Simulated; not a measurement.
HBr (started from an entry of an open crystallographic database) with hydrogen sites as listed, relaxed with r2SCAN+rVV10 in a PAW code. The symmetry is Cmc2_1 (No. 36, orthorhombic); conventional cell a = 6.113 Å, b = 5.226 Å, c = 5.383 Å, 21.49 Å³ an atom. H has 1 Br at 1.45 Å; Br has 1 H at 1.45 Å.

The axes x, y and z are those of this cell:
```
H Br
1.0
     3.05628   -2.61301    0.00000
     3.05628    2.61301    0.00000
     0.00000    0.00000    5.38278
H Br
2 2
Direct
  0.94010 0.05990 0.18434
  0.05990 0.94010 0.68434
  0.74271 0.25729 0.99466
  0.25729 0.74271 0.49466
```

Unstrained: The PBE gap is direct at Γ: 4.615 eV. With r2SCAN the gap is 5.240 eV and direct, at Γ. The lowest empty level at Y lies only 30 meV higher, so the place of the conduction bottom isn't settled. HSE06 gives a direct gap of 5.929 eV at Γ. Meshes: PBE 6×6×6, r2SCAN 6×6×6, HSE06 4×4×4. Strains are changes of length per length, and xy shears are angles. After each strain the atoms were relaxed again with r2SCAN+rVV10 in this cell and within any symmetry left, so distortions that break it or need a larger cell weren't tested; points keep the names that they have in the unstrained zone. The values are computed, spin-unpolarised, and not measurements.

**Question.** Estimate what xy shear, engineering strain (angle) +5.42 % does to the gap.

**Answer.** PBE: the gap goes from 4.615 to 4.597 eV (-0.018 eV). r2SCAN: the gap goes from 5.240 to 5.221 eV (-0.019 eV). HSE06: the gap goes from 5.929 to 5.910 eV (-0.019 eV).

**Question.** Estimate what epitaxial +3.47 % in the xy plane, free normal strain -2.60 % does to the gap.

**Answer.** PBE: the gap goes from 4.615 to 4.698 eV (+0.083 eV). r2SCAN: the gap goes from 5.240 to 5.319 eV (+0.079 eV). HSE06: the gap goes from 5.929 to 6.010 eV (+0.081 eV).

**Question.** Apply uniaxial +1.37 % along y, other directions held. How far does the gap move, against the unstrained cell?

**Answer.** PBE: the gap goes from 4.615 to 4.606 eV (-0.009 eV). r2SCAN: the gap goes from 5.240 to 5.229 eV (-0.011 eV). HSE06: the gap goes from 5.929 to 5.918 eV (-0.011 eV).

**Question.** Estimate what biaxial -1.88 % in x and y, z held does to the gap.

**Answer.** PBE: the gap goes from 4.615 to 4.586 eV (-0.029 eV). r2SCAN: the gap goes from 5.240 to 5.110 eV (-0.130 eV); the edges move from Γ to Γ → Y. HSE06: the gap goes from 5.929 to 5.904 eV (-0.025 eV).

The runs are scalar-relativistic, without spin-orbit coupling.

The meshes of the hybrids are coarse, so their gaps aren't converged to the digits shown.

Wall-clock times with 4 atoms in the input: PBE single point (5 runs), 2.4 to 4.5 s each; r2SCAN single point (5 runs), 5 to 8.8 s each; HSE06 single point (5 runs), 31 to 48 s each. They ran on 4 threads of Arm Neoverse V1. Launch command: `dft run input.yaml --threads 4 --pin off --max-ram 4608MiB --backend cpu --events-out ev --progress --plain --runs-dir out`. The times give a sense of scale, and aren't a controlled comparison. The hosts were shared, and the program was a development build.
